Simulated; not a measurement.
Here is a calculation.

Contents of input.yaml:

```yaml
crystal:
  lattice:
    - [6.50374274, -1.9294121456, 0.0]
    - [6.50374274, 1.9294121456, 0.0]
    - [-0.0588419204, 0.0, 4.0181868313]
  atoms:
    - { symbol: Nb, position: [0.14652102, 0.14652102, 0.06806072] }
    - { symbol: Nb, position: [0.85347898, 0.85347898, 0.93193928] }
    - { symbol: O, position: [0.31489838, 0.31489838, 0.99456797] }
    - { symbol: O, position: [0.68510162, 0.68510162, 0.00543203] }
    - { symbol: O, position: [0.0, 0.0, 0.0] }
    - { symbol: O, position: [0.149038, 0.149038, 0.51562655] }
    - { symbol: O, position: [0.850962, 0.850962, 0.48437345] }
hamiltonian:
  xc: pbesol
  pseudopotentials: { kind: paw }
kpoints:
  mp_grid: { grid: [5, 5, 5] }
scf:
  occupations: { method: fermi_dirac, width: 0.05 }
output:
  forces: true
  stress: true
  eigenvalues: true
relax:
  f_tol: 0.01
  max_steps: 40
  cell: { stress_tol: 0.05 }
```

Potentials or basis: built-in PAW.

Command:

```sh
$ dft run input.yaml --threads 4 --pin off --max-ram 11264MiB --backend cpu --events-out ev --progress --plain --runs-dir out
```

Problem. What does it give for the relaxed cell?

Solution. a = 6.712 Å, b = 6.712 Å, c = 3.960 Å, α = 90.64°, β = 90.64°, γ = 33.06°.

Problem. Predict the relaxed volume.

Solution. 13.90 Å³/atom.

Problem. Predict the space group after relaxing (to 0.05 Å).

Solution. C2/m (No. 12).

Final structure:
```cif
data_structure
_symmetry_space_group_name_H-M 'P 1'
_symmetry_Int_Tables_number 1
_cell_length_a 6.7120
_cell_length_b 6.7120
_cell_length_c 3.9595
_cell_angle_alpha 90.642
_cell_angle_beta 90.642
_cell_angle_gamma 33.064
_cell_volume 97.31
loop_
_atom_site_label
_atom_site_type_symbol
_atom_site_fract_x
_atom_site_fract_y
_atom_site_fract_z
_atom_site_occupancy
Nb1 Nb 0.14660 0.14660 0.06263 1
Nb2 Nb 0.85340 0.85340 0.93737 1
O1 O 0.31512 0.31512 0.99629 1
O2 O 0.68488 0.68488 0.00371 1
O3 O 0.00000 0.00000 0.00000 1
O4 O 0.14895 0.14895 0.51321 1
O5 O 0.85105 0.85105 0.48679 1
```

Caveat: odd divisions of the mesh miss points on the zone boundary, where band edges often lie, so the gap on the mesh can be too wide; the pressure holds a Pulay correction of +0.6 GPa for the finite cutoff; the PAW data sets come from PBE, with cores solved anew for the run's functional, which leaves a small shift of forces and pressure.

Run time: the PBEsol cell relaxation behind this (7 atoms in its input) took 37 s (wall time) on 4 threads of Arm Neoverse N1, with a peak memory of 0.48 GiB. The host was shared, so the time is rough. The program was a development build.
